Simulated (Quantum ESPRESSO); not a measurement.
The system is SrFeO3.

```xyz
5
Lattice="3.8288 0.0000 0.0000 0.0000 3.8288 0.0000 0.0000 0.0000 3.8288" Properties=species:S:1:pos:R:3 pbc="T T T"
Sr    0.0000    0.0000    0.0000
Fe    1.9144    1.9144    1.9144
O     1.9144    1.9144    0.0000
O     1.9144    0.0000    1.9144
O     0.0000    1.9144    1.9144
```

The cell is a database's computed one.

Base run:

- Program: Quantum ESPRESSO 7.5
- Functional: PBEsol
- Potentials or basis: GBRV 1.5 PBEsol
- Cutoff: 762 eV
- Density cutoff: 6095 eV
- k mesh: 5 × 5 × 5
- Occupations: fermi-dirac, width 0.05 eV
- Spin: collinear spin, ferromagnetic start
- Starting moments: [0.0, 3.0, 0.0, 0.0, 0.0] μB
- Hubbard terms: Fe d U = 8 eV

Its results: band gap on the k mesh none (metal or under the smearing width); pressure 7.5 GPa; net moment 4.17 μB per cell; site moments Sr +0.00; Fe +3.73; O +0.02 μB.

Problem. After a change of settings the same cell gave: band gap on the k mesh none (metal or under the smearing width); pressure 3.0 GPa; net moment 4.02 μB per cell; site moments Sr +0.01; Fe +3.49; O +0.05 μB. Which change was it?
A. k mesh from 5 × 5 × 5 to 7 × 7 × 7; hubbard terms from Fe d U = 8 eV to none; hubbard projectors from atomic to none
B. hubbard terms from Fe d U = 8 eV to Fe d U = 2 eV
C. hubbard terms from Fe d U = 8 eV to none
D. hubbard terms from Fe d U = 8 eV to Fe d U = 5 eV

Solution. D.

Caveats: a cell with one magnetic atom can't hold antiferromagnetic order, which such compounds often take.

Not every run made on this cell is shown here.

Wall-clock times with 5 atoms in the input: PBEsol single point, 80 s on 2 MPI ranks of AMD EPYC (Zen 3); PBEsol+U single point (7 runs), 74 s to 1.7 min each on 2 MPI ranks of AMD EPYC (Zen 3); PBEsol band structure, 2.7 min on 2 MPI ranks of Arm Neoverse V1. This isn't a like-for-like benchmark. The hosts were shared, so the times are rough.
